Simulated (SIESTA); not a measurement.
The system is SiO2.

```
CELL_PARAMETERS angstrom
4.23317 0.00000 0.00000
0.00000 4.23317 0.00000
0.00000 0.00000 2.69349
ATOMIC_POSITIONS crystal
Si 0.00000 0.00000 0.00000
Si 0.50000 0.50000 0.50000
O 0.80684 0.19316 0.50000
O 0.30684 0.30684 0.00000
O 0.19316 0.80684 0.50000
O 0.69316 0.69316 0.00000
```

The cell comes from a database or a generator and needn't be the stable form of this composition.

Program: SIESTA 5.4.2. Alike in all runs: no spin polarisation; cell as given; k mesh 6 × 6 × 10; smearing fermi-dirac 0.05 eV; grid cutoff 800 Ry; energy shift 0.003 Ry.

Question: Order these runs on this cell by their pressure, lowest first.
A. level LDA; potentials or basis PseudoDojo 0.4 standard (LDA files), DZP (energy shift 0.003 Ry)
B. level PBEsol; potentials or basis PseudoDojo 0.4 standard (PBEsol files), DZP (energy shift 0.003 Ry)
C. level vdW-DF-cx; potentials or basis PseudoDojo 0.4 standard (PBE files), DZP (energy shift 0.003 Ry)
D. level BLYP; potentials or basis PseudoDojo 0.4 standard (PBE files), DZP (energy shift 0.003 Ry)

Answer: A (-12.4 GPa), B (-4.3 GPa), C (-1.1 GPa), D (9.8 GPa).

Caveats: the basis of atomic orbitals isn't converged, which shifts pressures, moduli and gaps; the potentials were made for another functional, which shifts forces and pressure (some runs).

Not every run made on this cell is shown here.

Wall time of the runs with 6 atoms in the input: BLYP band structure, 3.6 min; vdW-DF-cx band structure, 5.5 min; PBEsol single point, 5.8 min; LDA band structure, 6.3 min. They ran on one thread of AMD EPYC 7R43 (Zen 3) or Intel Xeon at 2.5 GHz (Skylake/Cascade Lake). Launch command: `siesta < SiO2.fdf > SiO2.out 2>&1`. The times give a sense of scale, and aren't a controlled comparison. The hosts were shared with other jobs, which can slow a run.
